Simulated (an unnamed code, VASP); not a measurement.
**HfS: VASP beside the unnamed code**

INCAR

```
ALGO     = Normal         # electronic algorithm
EDIFF    = 1E-7           # SCF threshold, eV
ENCUT    = 520            # plane-wave cutoff, eV
GGA      = PE             # functional
ISIF     = 2              # what is computed and relaxed
ISMEAR   = -1             # smearing method
LASPH    = T              # aspherical terms in the spheres
LCHARG   = F              # write CHGCAR
LREAL    = F              # projectors in reciprocal space
LWAVE    = F              # write WAVECAR
NBANDS   = 15             # bands
NELM     = 100            # most SCF steps
PREC     = Accurate       # precision mode
SIGMA    = 0.05           # smearing width, eV
```

The input KPOINTS:

```
k-points
0
Gamma
  9 9 8
```

Contents of POSCAR:

```
HfS
1.0
    3.3624758758      0.0000000000      0.0000000000
   -1.6812379379      2.9119895280      0.0000000000
    0.0000000000      0.0000000000      3.4062202601
Hf S
1 1
Direct
    0.0000000000      0.0000000000      0.0000000000
    0.6666666667      0.3333333333      0.5000000000
```

input.yaml

```yaml
crystal:
  lattice:
    - [3.3624758758, 0.0, 0.0]
    - [-1.6812379379, 2.911989528, 0.0]
    - [0.0, 0.0, 3.4062202601]
  atoms:
    - { symbol: Hf, position: [0.0, 0.0, 0.0] }
    - { symbol: S, position: [0.6666666667, 0.3333333333, 0.5] }
hamiltonian:
  xc: pbe
  pseudopotentials: { kind: paw }
kpoints:
  mp_grid: { grid: [9, 9, 8] }
scf:
  occupations: { method: fermi_dirac, width: 0.05 }
output:
  forces: true
  stress: true
  eigenvalues: true
```

Change from the starting cell: volume scaled by 0.98.

Alike in both runs: task single point; functional PBE; k mesh 9 × 9 × 8; occupations fermi-dirac, width 0.05 eV; no spin polarisation.

|  | VASP | unnamed code |
| --- | --- | --- |
| version | VASP 6.6.1 | unnamed code |
| potentials or method | VASP PAW PBE potentials, release 64 (Hf_pv, S) | unnamed-code PAW |
| plane-wave cutoff (eV) | 520 | 420 |
| valence electrons in the cell | 16 | 32 |

VASP gave:

```
gap on the k mesh at the Fermi level (eV)       : none
pressure (GPa)                                  : 4.9
largest component of the traceless stress (GPa) : 0.70
```

Q: Which values does the unnamed code return?

A: gap on the k mesh at the Fermi level (eV): none; pressure (GPa): 5.6; largest component of the traceless stress (GPa): 0.78.

A gap of «none» marks a metal or a gap that the smearing closes. The functional is the same, so the differences come from potentials, cutoffs and numerics. The two sets of potentials don't hold the same shells in valence.

The runs have no spin-orbit coupling, so splittings on Hf are missing.

Run times:

|  | VASP | unnamed code |
| --- | --- | --- |
| wall time | not given | 1.4 s |
| run on | 1 core | 2 threads |
| processor | AMD EPYC 9R45 (Zen 5) | AMD EPYC 7B13 (Zen 3) |
| launch command | `mpirun -np 1 vasp_std > vasp.out` | `dft run input.yaml --threads 2 --pin off --max-ram 5120MiB --backend cpu --events-out ev --progress --plain --runs-dir out` |

Each time is that of a single run on a shared host, so it is rough. A time includes anything else that the run computed. The unnamed code was a development build.
